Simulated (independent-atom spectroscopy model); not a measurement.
Simulated microprobe data: single-scattering Monte Carlo (8000 tracks, Dirac elastic cross sections, Joy-Luo stopping), k-ratios against notional pure-element standards, absorption on the way out, no fluorescence or Coster-Kronig feeding. H to Be give no line.

**Question.** At 15 keV and take-off angle 40° a compound of density 5.63 g/cm³ gives the k-ratios Ba Lα 0.387, Fe Kα 0.365, P Kα 0.166. It holds only these elements. What is its simplest formula?

**Answer.** The composition follows by iterating the matrix correction: BaFe₂P₂, with mass fractions Ba 44.2 %, Fe 35.9 %, P 19.9 %. The matrix corrections, mass fraction over k-ratio, are Ba 1.14, Fe 0.98, P 1.20; the escaping fractions of the generated X-rays are Ba 0.94, Fe 0.94, P 0.67.

Run: 0.87 s of CPU time on 1 thread of Intel(R) Xeon(R) Processor @ 2.60GHz (shared host), peak memory 0.87 GiB. The time includes the standards where they had not yet been cached.
